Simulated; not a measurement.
The cell below derives from a database structure.

Input and command of a plane-wave DFT calculation:

```yaml
crystal:
  lattice:
    - [1.4052726, -4.59139156, 0.0]
    - [1.4052726, 4.59139156, 0.0]
    - [0.0, 0.0, 6.84213686]
  atoms:
    - { symbol: Cr, position: [0.59916854, 0.40083146, 0.25], spin: 3.0 }
    - { symbol: Cr, position: [0.85687166, 0.14312834, 0.42950338], spin: -3.0 }
    - { symbol: Cr, position: [0.40083146, 0.59916854, 0.75], spin: 3.0 }
    - { symbol: Cr, position: [0.14312834, 0.85687166, 0.57049662], spin: -3.0 }
    - { symbol: Cr, position: [0.85687166, 0.14312834, 0.07049662], spin: 3.0 }
    - { symbol: Cr, position: [0.14312834, 0.85687166, 0.92950338], spin: -3.0 }
    - { symbol: C, position: [0.24416596, 0.75583404, 0.25] }
    - { symbol: C, position: [0.75583404, 0.24416596, 0.75] }
    - { symbol: C, position: [0.5, 0.5, 0.5] }
    - { symbol: C, position: [0.5, 0.5, 0.0] }
basis:
  ecutwfc: 420
kpoints:
  mp_grid: { grid: [6, 6, 4] }
hamiltonian:
  xc: pbe
scf:
  occupations: { method: gaussian, width: 0.1 }
  lower_state_search: "off"
output:
  forces: true
  stress: true
  eigenvalues: true
  populations: true
magnetization:
  spin_polarized: true
relax:
  adjacent_minimum: "off"
  f_tol: 0.04
  max_steps: 70
  cell: { stress_tol: 0.4 }
```

```bash
dft run input.yaml --threads 4 --pin off --max-ram 8192MiB --backend cpu --events-out ev --progress --plain --runs-dir out
```

Processor: Intel(R) Xeon(R) Platinum 8259CL CPU @ 2.50GHz (Skylake/Cascade Lake), 4 threads, on a host shared with other jobs.

Question: How long does it run, and how much memory does it take?

Answer: About 2.4 min, peak memory 0.84 GiB. It solves 71 bands at 47 k points (after reduction by symmetry) with about 1745 plane waves (on the last cell), in 99 SCF iterations over 5 ionic steps.
